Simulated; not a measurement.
The cell is Mg3ZnO4 (R-3m) from a database of computed structures; cell and atoms were relaxed with r2SCAN. Space group R-3m (No. 166), trigonal; a = 2.986 Å, c = 29.206 Å in the conventional setting, 9.40 Å³ an atom. Around Mg lie 6 O at 2.09–2.11 Å; around Mg lie 6 O at 2.11 Å; around Zn lie 6 O at 2.13 Å; around O lie 6 Mg at 2.11 Å; around O lie 3 Mg at 2.09 Å and 3 Zn at 2.13 Å.

```cif
data_structure
_symmetry_space_group_name_H-M 'R-3m:H'
_symmetry_Int_Tables_number 166
_cell_length_a 2.9865
_cell_length_b 2.9865
_cell_length_c 29.2062
_cell_angle_alpha 90.000
_cell_angle_beta 90.000
_cell_angle_gamma 120.000
_cell_volume 225.59
loop_
_atom_site_label
_atom_site_type_symbol
_atom_site_symmetry_multiplicity
_atom_site_Wyckoff_symbol
_atom_site_fract_x
_atom_site_fract_y
_atom_site_fract_z
_atom_site_occupancy
Mg1 Mg 6 c 0.66667 0.33333 0.08365 1
Mg2 Mg 3 b 0.33333 0.66667 0.16667 1
Zn1 Zn 3 a 0.00000 0.00000 0.00000 1
O1 O 6 c 0.66667 0.33333 0.20815 1
O2 O 6 c 0.33333 0.66667 0.29032 1
```

4 runs of a plane-wave code on this cell differ in the functional (and in the settings that go with it). Levels are in eV from each run's valence top; v1 is the last filled band, c1 the first empty one.

Run A, mean stress 0.0 GPa (compression positive):

| point | v4 | v3 | v2 | v1 | c1 | c2 |
| --- | --- | --- | --- | --- | --- | --- |
| Γ | -0.34 | -0.34 | -0.04 | -0.04 | 5.93 | 8.83 |
| T | -0.53 | -0.53 | 0.00 | 0.00 | 6.47 | 7.76 |
| H₂ | -1.57 | -1.47 | -0.89 | -0.86 | 11.00 | 12.26 |
| L | -1.52 | -1.12 | -0.67 | -0.39 | 9.88 | 10.02 |

Run B, mean stress +6.2 GPa (compression positive):

| point | v4 | v3 | v2 | v1 | c1 | c2 |
| --- | --- | --- | --- | --- | --- | --- |
| Γ | -0.45 | -0.45 | -0.02 | -0.02 | 3.39 | 6.14 |
| T | -0.59 | -0.59 | 0.00 | 0.00 | 3.94 | 5.16 |
| H₂ | -1.57 | -1.47 | -0.75 | -0.73 | 7.96 | 9.50 |
| L | -1.53 | -1.14 | -0.53 | -0.30 | 6.96 | 7.39 |

Run C, mean stress -0.1 GPa (compression positive):

| point | v4 | v3 | v2 | v1 | c1 | c2 |
| --- | --- | --- | --- | --- | --- | --- |
| Γ | -0.34 | -0.34 | -0.04 | -0.04 | 5.19 | 8.07 |
| T | -0.52 | -0.52 | 0.00 | 0.00 | 5.73 | 7.01 |
| H₂ | -1.56 | -1.46 | -0.88 | -0.85 | 10.23 | 11.50 |
| L | -1.50 | -1.11 | -0.66 | -0.38 | 9.12 | 9.26 |

Run D, mean stress 0.0 GPa (compression positive):

| point | v4 | v3 | v2 | v1 | c1 | c2 |
| --- | --- | --- | --- | --- | --- | --- |
| Γ | -0.46 | -0.46 | -0.02 | -0.02 | 4.12 | 6.98 |
| T | -0.61 | -0.61 | 0.00 | 0.00 | 4.61 | 6.02 |
| H₂ | -1.60 | -1.50 | -0.75 | -0.74 | 8.80 | 10.37 |
| L | -1.55 | -1.18 | -0.53 | -0.31 | 7.80 | 8.20 |

Task: Match the runs to PBE, r2SCAN, HSE06, PBE0.

Result: A is PBE0, B is PBE, C is HSE06, D is r2SCAN. In order of the gap: PBE 3.39, r2SCAN 4.12, HSE06 5.19, PBE0 5.93 eV.

No spin polarisation and no zero-point or thermal motion.

The stress of a hybrid is loosely converged in these runs.

Wall-clock times with 8 atoms in the input: PBE band structure, 7.5 s; PBE relaxation, 10 s; r2SCAN single point, 13 s; r2SCAN relaxation, 37 s; HSE06 single point, 2.8 min; PBE0 single point, 2.8 min. They ran on 4 threads of Arm Neoverse V2. Launch command: `dft run input.yaml --threads 4 --pin off --max-ram 6451MiB --backend cpu --events-out ev --progress --plain --runs-dir out`. This isn't a like-for-like benchmark. The hosts were shared with other jobs. The program was a development build.
